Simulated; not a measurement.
Calculated O-17 NMR of the central transition for K3CoN6O12

Cell: a COD entry, its atoms then relaxed with PBE in this cell.

```cif
data_K3CoN6O12
_symmetry_space_group_name_H-M 'Fm-3'
_symmetry_Int_Tables_number 202
_cell_length_a 10.4600
_cell_length_b 10.4600
_cell_length_c 10.4600
_cell_angle_alpha 90.000
_cell_angle_beta 90.000
_cell_angle_gamma 90.000
loop_
_atom_site_label
_atom_site_type_symbol
_atom_site_symmetry_multiplicity
_atom_site_Wyckoff_symbol
_atom_site_fract_x
_atom_site_fract_y
_atom_site_fract_z
K1 K 8 c 0.2500 0.7500 0.2500
K3 K 4 b 0.5000 0.5000 0.5000
Co Co 4 a 0.0000 0.0000 0.0000
N N 24 e 0.1860 0.5000 0.5000
O O 48 h 0.5000 0.3970 0.2456
```

One atom of each set is listed; the run and its k-mesh use a cell of 22 atoms with edges of 7.40, 7.40, 7.40 Å.

All values are calculated (DFT, PBE, plane waves and PAW, scalar-relativistic, collinear spin, 420 eV cutoff, Γ-centred 4×4×4 k-points, Fermi–Dirac smearing 0.02 eV), not measured. Start moments as typed (μB): 4 on each Co, none on the rest. The program fits them to the shells of the files, so those used differ somewhat.

O-17 has I = 5/2 and Q = -25.58 mb (Pyykkö 2018); at 7.05 T its Larmor frequency is ν₀ = 40.7 MHz. Only the quadrupole interaction is simulated: positions count from each site's isotropic chemical shift, and shift anisotropy, dipolar and J coupling are left out.

Problem. Give C_Q, η, the quadrupolar product P_Q = |C_Q|(1 + η²/3)^½, the second-order isotropic shift and the breadth of the pattern (static powder) for each O site.

Solution. 

```csv
site,first shell,C_Q (MHz),η,P_Q (MHz),δ_QIS (ppm),breadth (kHz)
O,"1 N at 1.24 Å; also 1 Co at 2.79 Å, 3 K at 2.87–3.03 Å",12.4,0.66,13.2,-632,187
```

δ_QIS = −(ν_Q²/30ν₀²)[I(I+1) − 3/4](1 + η²/3) × 10⁶ ppm with ν_Q = 3|C_Q|/[2I(2I−1)]; it falls as 1/B₀² in ppm, and the breadth as 1/B₀ in kHz.

The start moments die out, and the run ends without spin.

Timing: the run behind this (22 atoms in its input) took 4.8 min of wall time on one thread of Intel Xeon Platinum 8488C (Sapphire Rapids). The command was `dft run input.yaml --threads 1 --pin off --max-ram 3072MiB --backend cpu --events-out ev --progress --plain --runs-dir out`. The host was shared with other jobs. The program was a development build.
